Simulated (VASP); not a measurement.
# SnS2 (Berndtite-2T) (P-3m1) in VASP: notebook, part 2 of 2

VASP 6.6.1. The steps go on from the part before.

## 3. Relaxation of cell and atoms, optB88-vdW

INCAR reads:

```
  PREC = Accurate
  ENCUT = 600
  EDIFF = 1E-6
  ISMEAR = -1
  SIGMA = 0.05
  LREAL = False
  LASPH = True
  NELM = 60
  ALGO = Fast
  ISIF = 3
  LWAVE = False
  LCHARG = False
  GGA = BO
  LUSE_VDW = True
  AGGAC = 0.0
  PARAM1 = 0.1833333333
  PARAM2 = 0.22
  IBRION = 2
  NSW = 60
  EDIFFG = -0.01
```

KPOINTS reads:

```
regular mesh
0
Gamma
  8 8 5
```

POSCAR reads:

```
SnS2
1.0
    3.6390000000      0.0000000000      0.0000000000
   -1.8195000000      3.1514664444      0.0000000000
    0.0000000000      0.0000000000      5.8680000000
Sn S
1 2
Direct
    0.0000000000      0.0000000000      0.0000000000
    0.6666666667      0.3333333333      0.7500000000
    0.3333333333      0.6666666667      0.2500000000
```

Potentials or basis: VASP PAW PBE potentials, release 64 (Sn_d, S).

Started as:

```sh
> cat potpaw_PBE.64/Sn_d/POTCAR potpaw_PBE.64/S/POTCAR > POTCAR
> mpirun -np 1 vasp_std > vasp.out
```

Wall time 8.5 min (1 thread of Intel Xeon Platinum 8259CL at 2.50GHz (Skylake/Cascade Lake), shared host); peak memory 0.48 GiB.

Results (log left out):

| Property | Result |
| --- | --- |
| Free energy | -6.9065 eV |
| Relaxed volume | 23.49 Å³/atom |
| Relaxed cell | a = 3.710 Å, b = 3.710 Å, c = 5.912 Å, α = 90.00°, β = 90.00°, γ = 120.00° |
| Space group after relaxing (to 0.05 Å) | P-3m1 (No. 164) |
| Energy gained by relaxing | 14.4 meV/atom |
| Ionic steps | 5 |
| Pressure after relaxing | 0.0 GPa |
| Band gap on the k mesh | 1.24 eV, indirect (least direct gap 1.47 eV) |

Step by step:
```csv
step,energy change (eV),largest force (eV/Å),pressure (GPa),volume (Å³)
1,0.0000,0.4331,4.11,67.30
2,-0.0119,0.4422,-2.88,73.06
3,-0.0420,0.0707,0.04,70.31
4,-0.0431,0.0242,-0.02,70.42
5,-0.0433,0.0001,0.00,70.48
```

Final structure:
```yaml
crystal:
  lattice:
    - [3.71017, 0.00000, 0.00000]
    - [-1.85508, 3.21310, 0.00000]
    - [0.00000, 0.00000, 5.91207]
  atoms:
    - { symbol: Sn, position: [0.00000, 0.00000, 0.00000] }
    - { symbol: S, position: [0.66667, 0.33333, 0.74884] }
    - { symbol: S, position: [0.33333, 0.66667, 0.25116] }
```

Levels at points of the mesh, in eV from the valence-band top:
```
           k point  band 10  band 11  band 12  band 13  band 14  band 15  band 16  band 17
(0.00, 0.00, 0.00)    -0.69    -0.43    -0.43     0.00     1.47     3.54     5.23     5.23
(0.50, 0.00, 0.00)    -2.63    -2.47    -1.03    -0.33     1.53     4.36     5.91     5.99
```

Caveat: the PAW data sets were made with another functional, which shifts forces and pressure a little; spin-orbit coupling is left out, which moves the levels of the heavy elements; an odd mesh through Γ misses points on the zone boundary, where band edges often lie.

## 4. Relaxation of cell and atoms, BEEF-vdW

INCAR reads:

```
ALGO     = Fast           # electronic algorithm
EDIFF    = 1E-6           # SCF threshold, eV
EDIFFG   = -0.01          # ionic threshold
ENCUT    = 600            # plane-wave cutoff, eV
GGA      = BF             # functional
IBRION   = 2              # ionic algorithm
ISIF     = 3              # what is computed and relaxed
ISMEAR   = -1             # smearing method
LASPH    = T              # aspherical terms in the spheres
LCHARG   = F              # write CHGCAR
LREAL    = F              # projectors in reciprocal space
LUSE_VDW = T            
LWAVE    = F              # write WAVECAR
NELM     = 100            # most SCF steps
NSW      = 60             # ionic steps
PREC     = Accurate       # precision mode
SIGMA    = 0.05           # smearing width, eV
ZAB_VDW  = -1.8867
```

KPOINTS reads:

```
k-points
0
Gamma
  8 8 5
```

POSCAR is that of step 3.

Started as:

```sh
> cat potpaw_PBE.64/Sn_d/POTCAR potpaw_PBE.64/S/POTCAR > POTCAR
> mpirun -np 1 vasp_std > vasp.out
```

It took 21 min on 1 thread of Intel Xeon Platinum 8259CL at 2.50GHz (Skylake/Cascade Lake), shared host; peak memory 0.48 GiB.

Results (log left out):

```yaml
Free_energy: -7.0447 eV
Relaxed_volume: 25.56 Å³/atom
Relaxed_cell: a = 3.718 Å, b = 3.718 Å, c = 6.406 Å, α = 90.00°, β = 90.00°, γ = 120.00°
Space_group_after_relaxing_to_0.05_Å: P-3m1 (No. 164)
Energy_gained_by_relaxing: 28.6 meV/atom
Ionic_steps: 13
Pressure_after_relaxing: 0.0 GPa
Band_gap_on_the_k_mesh: 1.60 eV, indirect (least direct gap 1.88 eV)
```

Stress tensor (GPa, compression positive):
```
 0.04  0.00  0.00
 0.00  0.04  0.00
 0.00  0.00 -0.04
```

Step by step:
| step | energy change (eV) | largest force (eV/Å) | pressure (GPa) | volume (Å³) |
| --- | --- | --- | --- | --- |
| 1 | 0.0000 | 0.2722 | 4.73 | 67.30 |
| 2 | -0.0260 | 0.6192 | -2.54 | 73.95 |
| 3 | -0.0541 | 0.2756 | 0.16 | 71.01 |
| 4 | -0.0601 | 0.1909 | 0.09 | 71.47 |
| 5 | -0.0638 | 0.0767 | 0.05 | 72.11 |
| 6 | -0.0639 | 0.0534 | 0.06 | 72.25 |
| 7 | -0.0693 | 0.0390 | 0.14 | 72.72 |
| 8 | -0.0807 | 0.0196 | 0.33 | 74.13 |
| 9 | -0.0803 | 0.1707 | 1.01 | 76.87 |
| 10 | -0.0839 | 0.1095 | 0.72 | 75.62 |
| 11 | -0.0849 | 0.0675 | -0.41 | 77.39 |
| 12 | -0.0858 | 0.0074 | 0.05 | 76.65 |
| 13 | -0.0858 | 0.0012 | 0.01 | 76.68 |

Final structure:
```yaml
crystal:
  lattice:
    - [3.71774, 0.00000, 0.00000]
    - [-1.85887, 3.21966, 0.00000]
    - [0.00000, 0.00000, 6.40639]
  atoms:
    - { symbol: Sn, position: [0.00000, 0.00000, 0.00000] }
    - { symbol: S, position: [0.66667, 0.33333, 0.76933] }
    - { symbol: S, position: [0.33333, 0.66667, 0.23067] }
```

Levels at points of the mesh, in eV from the valence-band top:
| k point | band 9 | band 10 | band 11 | band 12 | band 13 | band 14 | band 15 | band 16 | band 17 |
| --- | --- | --- | --- | --- | --- | --- | --- | --- | --- |
| (0.00, 0.00, 0.00) | -0.47 | -0.47 | -0.15 | -0.15 | -0.13 | 1.97 | 3.97 | 5.52 | 5.52 |
| (0.50, 0.00, 0.00) | -3.91 | -2.14 | -2.08 | -0.53 | -0.18 | 1.73 | 4.84 | 6.49 | 6.58 |

Caveat: the PAW data sets were made with another functional, which shifts forces and pressure a little; spin-orbit coupling is left out, which moves the levels of the heavy elements; an odd mesh through Γ misses points on the zone boundary, where band edges often lie; the volume moved by +14 % from the deposited cell, more than functionals usually miss. Zero-point motion and thermal expansion aren't in these numbers.

## 5. For comparison

An earlier run on the cell as given: functional PBEsol; potentials or basis VASP PAW PBE potentials, release 64 (Sn_d, S); cutoff 520 eV; k mesh 8 × 8 × 5; occupations fermi-dirac, width 0.05 eV; no spin polarisation.

* Pressure: 1.1 GPa
* Largest force: 0.099 eV/Å
* Band gap on the k mesh: 1.39 eV, indirect (least direct gap 1.87 eV)

## 6. Summary

```tsv
task	level	cell	cutoff (eV)	ladder	gap on the mesh (eV)	pressure (GPa)	relaxed volume (Å³/atom)
relaxation of cell and atoms	optPBE-vdW	relaxed	600	-	1.36	0.0	24.22
relaxation of cell and atoms	optB88-vdW	relaxed	600	-	1.24	0.0	23.49
relaxation of cell and atoms	BEEF-vdW	relaxed	600	-	1.60	0.0	25.56
single point	PBEsol	as given	520	free	1.39	1.1	-
```

Alike in all rows: potentials or basis VASP PAW PBE potentials, release 64 (Sn_d, S); no spin polarisation; k mesh 8 × 8 × 5; smearing fermi-dirac 0.05 eV.

Caveats: the PAW data sets were made with another functional, which shifts forces and pressure a little; spin-orbit coupling is left out, which moves the levels of the heavy elements; an odd mesh through Γ misses points on the zone boundary, where band edges often lie; the volume moved by +14 % from the deposited cell, more than functionals usually miss (some runs); this functional lacks dispersion, which binds the layers, so the pressure and a relaxed spacing across them are unreliable (some runs).

Total energies depend on the potentials used, so only differences within one code and one set of settings carry meaning.
